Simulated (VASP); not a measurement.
# InAs (P6_3mc) in VASP: settings compared

The runs below take InAs through relaxation of cell and atoms, with revPBE+D3, revPBE+D3(BJ), revPBE+D4.

Program: VASP 6.6.1. These are calculated values, not measurements. Logs are shortened: lines on timing, memory, paths and dates and some standing lists are left out, and cuts for length are marked.

## (1) Starting point

The structure is hexagonal, space group P6_3mc (No. 186). Conventional cell: a = 4.311 Å, b = 4.311 Å, c = 7.089 Å, α = 90.00°, β = 90.00°, γ = 120.00°. Around In (site symmetry 3m) lie 4 As at 2.64 to 2.65 Å. As (site symmetry 3m) is surrounded by 4 In at 2.64 to 2.65 Å.

Measurements of this composition are mostly on another form, of space group No. 216.

## (2) Relaxation of cell and atoms, revPBE+D3

Contents of INCAR:

```
ALGO = Normal
EDIFF = 1E-6
EDIFFG = -0.01
ENCUT = 600
GGA = RE
IBRION = 2
ISIF = 3
ISMEAR = -1
IVDW = 11
LASPH = T
LCHARG = F
LREAL = F
LWAVE = F
NELM = 100
NSW = 40
PREC = Accurate
SIGMA = 0.05
```

Contents of KPOINTS:

```
k-points
0
Gamma
  7 7 4
```

Contents of POSCAR:

```
InAs
1.0
    4.3113997005      0.0000000000      0.0000000000
   -2.1556998503      3.7337816665      0.0000000000
    0.0000000000      0.0000000000      7.0887855800
In As
2 2
Direct
    0.3333333333      0.6666666667      0.0005881400
    0.6666666667      0.3333333333      0.5005881400
    0.3333333333      0.6666666667      0.3749118600
    0.6666666667      0.3333333333      0.8749118600
```

Potentials or basis: VASP PAW PBE potentials, release 64 (In_d, As).

Command:

```
> cat potpaw_PBE.64/In_d/POTCAR potpaw_PBE.64/As/POTCAR > POTCAR
> mpirun -np 1 vasp_std > vasp.out
```

OUTCAR:

```text
EDIFF = 1E-6
   EDIFFG = -0.01
   ENCUT = 600
   GGA = RE
   IBRION = 2
   ISIF = 3
   ISMEAR = -1
   IVDW = 11
   LASPH = T
   LREAL = F
   NELM = 100
   NSW = 40
   PREC = Accurate
 IVDW          = 11

 ion  position               nearest neighbor table
   1  0.333  0.667  0.001-   4 2.64   4 2.64   4 2.64   3 2.65
   2  0.667  0.333  0.501-   3 2.64   3 2.64   3 2.64   4 2.65
   3  0.333  0.667  0.375-   2 2.64   2 2.64   2 2.64   1 2.65
   4  0.667  0.333  0.875-   1 2.64   1 2.64   1 2.64   2 2.65

  LATTYP: Found a hexagonal cell.
 ALAT       =     4.3113997005
 C/A-ratio  =     1.6441958697

  Lattice vectors:

 A1 = (   4.3113997005,   0.0000000000,   0.0000000000)
 A2 = (  -2.1556998503,   3.7337816665,   0.0000000000)
 A3 = (   0.0000000000,   0.0000000000,   7.0887855800)

Analysis of symmetry for initial positions (statically):
=====================================================================
 Subroutine PRICEL returns:
 Original cell was already a primitive cell.

 Routine SETGRP: Setting up the symmetry group for a
 hexagonal supercell.

 Subroutine GETGRP returns: Found 12 space group operations
 (whereof  6 operations were pure point group operations)
 out of a pool of 24 trial point group operations.

The static configuration has the point symmetry C_3v.
 The point group associated with its full space group is C_6v.

Analysis of symmetry for dynamics (positions and initial velocities):
=====================================================================
 Subroutine PRICEL returns:
 Original cell was already a primitive cell.

 Routine SETGRP: Setting up the symmetry group for a
 hexagonal supercell.

 Subroutine GETGRP returns: Found 12 space group operations
 (whereof  6 operations were pure point group operations)
 out of a pool of 24 trial point group operations.

The dynamic configuration has the point symmetry C_3v.
 The point group associated with its full space group is C_6v.

 Subroutine INISYM returns: Found 12 space group operations
 (whereof  6 operations are pure point group operations),
 and found     1 'primitive' translations

----------------------------------------------------------------------------------------

                                     Primitive cell

  volume of cell :     114.1140

  direct lattice vectors                    reciprocal lattice vectors
     4.311399700  0.000000000  0.000000000     0.231943236  0.133912490  0.000000000
    -2.155699850  3.733781667  0.000000000     0.000000000  0.267824980  0.000000000
     0.000000000  0.000000000  7.088785580     0.000000000  0.000000000  0.141067887

  length of vectors
     4.311399700  4.311399701  7.088785580     0.267824980  0.267824980  0.141067887

  position of ions in fractional coordinates (direct lattice)
     0.333333333  0.666666667  0.000588140
     0.666666667  0.333333333  0.500588140
     0.333333333  0.666666667  0.374911860
     0.666666667  0.333333333  0.874911860

  ion indices of the primitive-cell ions
   primitive index   ion index
                 1           1
                 2           2
                 3           3
                 4           4

----------------------------------------------------------------------------------------

 KPOINTS: k-points

Automatic generation of k-mesh.
 Grid dimensions read from file:
 generate k-points for:    7    7    4

 Generating k-lattice:

  Cartesian coordinates                     Fractional coordinates (reciprocal lattice)
     0.033134748  0.019130356  0.000000000     0.142857143 -0.000000000  0.000000000
     0.000000000  0.038260711  0.000000000     0.000000000  0.142857143  0.000000000
     0.000000000  0.000000000  0.035266972     0.000000000  0.000000000  0.250000000

  Length of vectors
     0.038260711  0.038260711  0.035266972

  Shift w.r.t. Gamma in fractional coordinates (k-lattice)
     0.000000000  0.000000000  0.000000000

 Subroutine IBZKPT returns following result:
 ===========================================

 Found     24 irreducible k-points:

 Following reciprocal coordinates:
            Coordinates               Weight
  0.000000  0.000000  0.000000      1.000000
  0.142857 -0.000000  0.000000      6.000000
  0.285714 -0.000000  0.000000      6.000000
  0.428571  0.000000  0.000000      6.000000
  0.142857  0.142857  0.000000      6.000000
  0.285714  0.142857  0.000000     12.000000
[... 16 lines left out ...]
  0.428571  0.142857  0.500000      6.000000
  0.285714  0.285714  0.500000      6.000000
   k-points           NKPTS =     24   k-points in BZ     NKDIM =     24   number of bands    NBANDS=     22
   number of dos      NEDOS =    301   number of ions     NIONS =      4
   total plane-waves  NPLWV =  77760
   dimension x,y,z NGX =    36 NGY =   36 NGZ =   60
   dimension x,y,z NGXF=    72 NGYF=   72 NGZF=  120
   ions per type =               2   2
   NGX,Y,Z   is equivalent  to a cutoff of  13.88, 13.88, 14.07 a.u.
   NGXF,Y,Z  is equivalent  to a cutoff of  27.76, 27.76, 28.14 a.u.
 SYSTEM =  unknown system
   PREC   = accura    normal or accurate (medium, high low for compatibility)
   ISTART =      0    job   : 0-new  1-cont  2-samecut
   ICHARG =      2    charge: 1-file 2-atom 10-const
   ISPIN  =      1    spin polarized calculation?
   LNONCOLLINEAR =      F non collinear calculations
   LSORBIT =      F    spin-orbit coupling
   LASPH  =      T    aspherical Exc in radial PAW
   ENCUT  =  600.0 eV  44.10 Ry    6.64 a.u.   8.61  8.61 14.16*2*pi/ulx,y,z
   NELM   =    100;   NELMIN=  2; NELMDL= -5     # of ELM steps
   EDIFF  = 0.1E-05   stopping-criterion for ELM
   LREAL  =      F    real-space projection
   EDIFFG = -.1E-01   stopping-criterion for IOM
   NSW    =     40    number of steps for IOM
   IBRION =      2    ionic relax: 0-MD 1-quasi-New 2-CG
   NFREE  =      1    steps in history (QN), initial steepest desc. (CG)
   ISIF   =      3    stress and relaxation
   ISYM   =      2    0-nonsym 1-usesym 2-fastsym
   POTIM  = 0.5000    time-step for ionic-motion
   TEBEG  =    0.0;   TEEND  =   0.0 temperature during run
   PSTRESS=    0.0 pullay stress
   NELECT =      36.0000    total number of electrons
   NUPDOWN=      -1.0000    fix difference up-down
   EMIN   =  10.00;   EMAX   =-10.00  energy-range for DOS
   EFERMI =   0.00;   METHOD = LEGACY
   ISMEAR =    -1;   SIGMA  =   0.05  broadening in eV -4-tet -1-fermi 0-gaus
   EFERMI_NEDOS =   21; number of points for ismear=-14 and -15
   IALGO  =     38    algorithm
   IMIX   =      4    mixing-type and parameters
     AMIX     =   0.40;   BMIX     =  1.00
     AMIX_MAG =   1.60;   BMIX_MAG =  1.00
  volume/ion in A,a.u.               =      28.53       192.52
  Fermi-wavevector in a.u.,A,eV,Ry     =   1.114455  2.106015 16.898580  1.242011
  Thomas-Fermi vector in A             =   2.251050
   LORBIT       =      0    0 simple, 1 ext, 2 COOP (PROOUT), +10 PAW based schemes
   GGA     = RE    functional components
   LHFCALC =     F    Hartree Fock is set to
   AEXX    =    0.0000 exact exchange contribution
   IVDW    =    11    specifies the selected vdW correction
   LEPSILON=     F    determine dielectric tensor
   LRPA    =     F    only Hartree local field effects (RPA)
 conjugate gradient relaxation of ions
 non-spin polarized calculation
  energy-cutoff  :      600.00
  volume of cell :      114.11
 maximum number of plane-waves:      3841
 NGX is ok and might be reduce to    36
   NGX = 17   NGY = 17   NGZ = 29

--------------------------------------- Ionic step        1  -------------------------------------------

 number of electron      35.9999994 magnetization

 Free energy of the ion-electron system (eV)
  ---------------------------------------------------
  ext. energy  EPLUGINS =         0.00000000
  ---------------------------------------------------
  free energy    TOTEN  =       -14.18770778 eV

  energy without entropy =      -14.18648094  energy(sigma->0) =      -14.18709436

------------------------ aborting loop because EDIFF is reached ----------------------------------------

 Edisp (eV)   -1.52533

 E8    (eV) :    -0.7253

  FORCE on cell =-STRESS in cart. coord.  units (eV):
  Direction    XX          YY          ZZ          XY          YZ          ZX
  --------------------------------------------------------------------------------------
  -------------------------------------------------------------------------------------
  Total       0.51930     0.51930     0.48123    -0.00000     0.00000     0.00000
  in kB       7.29110     7.29110     6.75652    -0.00000     0.00000     0.00000
  external pressure =        7.11 kB  Pullay stress =        0.00 kB

 VOLUME and BASIS-vectors are now :
 -----------------------------------------------------------------------------
  energy-cutoff  :      600.00
  volume of cell :      114.11
      direct lattice vectors                 reciprocal lattice vectors
     4.311399700  0.000000000  0.000000000     0.231943236  0.133912490  0.000000000
    -2.155699850  3.733781667  0.000000000     0.000000000  0.267824980  0.000000000
     0.000000000  0.000000000  7.088785580     0.000000000  0.000000000  0.141067887
[... 43 lines left out ...]
 POSITION                                       TOTAL-FORCE (eV/Angst)
 -----------------------------------------------------------------------------------
     -0.00000      2.50478      0.00511        -0.000000     -0.000000     -0.004457
      2.16920      1.25239      3.57007         0.000000     -0.000000     -0.004457
     -0.00000      2.50478      2.67218        -0.000000      0.000000      0.004457
      2.16920      1.25239      6.23714         0.000000      0.000000      0.004457
 -----------------------------------------------------------------------------------
    total drift:                               -0.000000      0.000000     -0.000691

  FREE ENERGIE OF THE ION-ELECTRON SYSTEM (eV)
  ---------------------------------------------------
  free  energy   TOTEN  =       -15.7158847968 eV

  energy  without entropy=      -15.7146487482  energy(sigma->0) =      -15.71526677

--------------------------------------- Ionic step        3  -------------------------------------------

 number of electron      35.9999995 magnetization

 Free energy of the ion-electron system (eV)
  ---------------------------------------------------
  ext. energy  EPLUGINS =         0.00000000
  ---------------------------------------------------
  free energy    TOTEN  =       -14.21465140 eV

  energy without entropy =      -14.21341907  energy(sigma->0) =      -14.21403524

 E-fermi :   4.2235     XC(G=0):  -8.7592

 val. band max:        4.1998078273   @ k =   0.0000   0.0000   0.0000
 cond. band min:       4.9170083253   @ k =   0.0000   0.0000   0.0000
 fundamental gap:      0.7172004980
 Fermi energy:         4.2235343343

 k-point     1 :       0.0000    0.0000    0.0000
  band No.  band energies     occupation
      1     -10.2799      2.00000
      2     -10.1797      2.00000
      3     -10.1755      2.00000
      4     -10.1755      2.00000
      5     -10.1586      2.00000
      6     -10.1586      2.00000
[... 14 lines left out ...]
     21       7.9675      0.00000
     22       7.9675      0.00000
[... 599 lines left out ...]
 POSITION                                       TOTAL-FORCE (eV/Angst)
 -----------------------------------------------------------------------------------
     -0.00000      2.50045      0.00485         0.000000      0.000000      0.002271
      2.16545      1.25023      3.56410        -0.000000      0.000000      0.002271
     -0.00000      2.50045      2.66815        -0.000000     -0.000000     -0.002271
      2.16545      1.25023      6.22741         0.000000     -0.000000     -0.002271
 -----------------------------------------------------------------------------------
    total drift:                               -0.000000      0.000000      0.001941

  FREE ENERGIE OF THE ION-ELECTRON SYSTEM (eV)
  ---------------------------------------------------
  free  energy   TOTEN  =       -15.7163640706 eV

  energy  without entropy=      -15.7151317370  energy(sigma->0) =      -15.71574790

 reached required accuracy - stopping structural energy minimisation
```

Run time: 1.9 min. Hardware: 1 thread of AMD EPYC 9R45 (Zen 5), shared host; peak memory 0.28 GiB.

What came out:

```yaml
Free_energy: -15.7164 eV
Relaxed_volume: 28.91 Å³/atom
Relaxed_cell: a = 4.331 Å, b = 4.331 Å, c = 7.119 Å, α = 90.00°, β = 90.00°, γ = 120.00°
Space_group_after_relaxing_to_0.05_Å: P6_3mc (No. 186)
Energy_gained_by_relaxing: 0.8 meV/atom
Ionic_steps: 3
Pressure_after_relaxing: 0.0 GPa
Band_gap_on_the_k_mesh: none (metal or under the smearing width)
Dispersion_energy_per_atom: -0.375 eV
```

Forces in eV/Å, atoms in the order of the input:
```
In   0.000  0.000  0.002
In   0.000  0.000  0.002
As   0.000  0.000 -0.002
As   0.000  0.000 -0.002
```

Step by step:
```csv
step,energy change (eV),largest force (eV/Å),pressure (GPa),volume (Å³)
1,0.0000,0.0189,0.71,114.11
2,-0.0028,0.0045,-0.24,116.22
3,-0.0033,0.0023,-0.01,115.63
```

Final structure:
```
In As
1.0
     4.33091    0.00000    0.00000
    -2.16545    3.75068    0.00000
     0.00000    0.00000    7.11851
In As
2 2
Cartesian
  0.0000 2.5005 0.0048
  2.1655 1.2502 3.5641
  0.0000 2.5005 2.6682
  2.1655 1.2502 6.2274
```

Caveat: the PAW data sets were made with another functional, which shifts forces and pressure a little; pairwise dispersion overbinds metals, which lowers pressure and volume; this crystal is a semiconductor, whose small gap the functional closes, so the metal is an error of the method.

(Continued in part 2 of 2.)
